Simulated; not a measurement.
# Choice of functional: MgTl

```
CELL_PARAMETERS angstrom
3.63500 0.00000 0.00000
0.00000 3.63500 0.00000
0.00000 0.00000 3.63500
ATOMIC_POSITIONS crystal
Mg 0.00000 0.00000 0.00000
Tl 0.50000 0.50000 0.50000
```

Atom numbers follow the list: Mg1, Tl2.

The cell is COD entry 1523145, as deposited and not checked against the literature; nothing was relaxed. It is an old determination, and later ones may differ.

Spin–orbit coupling is left out, though it moves levels of the heavy atoms by tenths of an eV or more.

One fixed cell is solved with several functionals by frozen-core PAW, scalar-relativistically. A positive pressure means that the functional wants a larger cell.

The PAW files were made with PBE; their cores are remade for each functional.

Settings: a Γ-centred 9×9×9 k mesh, Fermi–Dirac smearing of 0.05 eV, cutoff 420 eV, no spin polarisation.

Cutoffs: PBE 420 eV, LDA 420 eV, PBEsol 420 eV, r²SCAN 500 eV.

```json
{"setting": "PBE", "P (GPa)": "?", "lowest level at Γ above −25 eV, from the valence-band top or, without a gap, the Fermi level (eV)": "-11.85"}
{"setting": "LDA", "P (GPa)": "-2.43", "lowest level at Γ above −25 eV, from the valence-band top or, without a gap, the Fermi level (eV)": "-11.78"}
{"setting": "PBEsol", "P (GPa)": "-0.67", "lowest level at Γ above −25 eV, from the valence-band top or, without a gap, the Fermi level (eV)": "-11.80"}
{"setting": "r²SCAN", "P (GPa)": "?", "lowest level at Γ above −25 eV, from the valence-band top or, without a gap, the Fermi level (eV)": "-12.39"}
```

Q: Give the missing entry: row "r²SCAN", column "P (GPa)".

A: -0.18.

Q: What belongs in the row "PBE", column "P (GPa)"?

A: 1.52.

Timing: 4 timed runs behind this (inputs of 2 atoms) took 3.8 to 17 s of wall time each, on one thread of Arm Neoverse V1 (where recorded). Some hosts were shared with other jobs. The program was a development build.
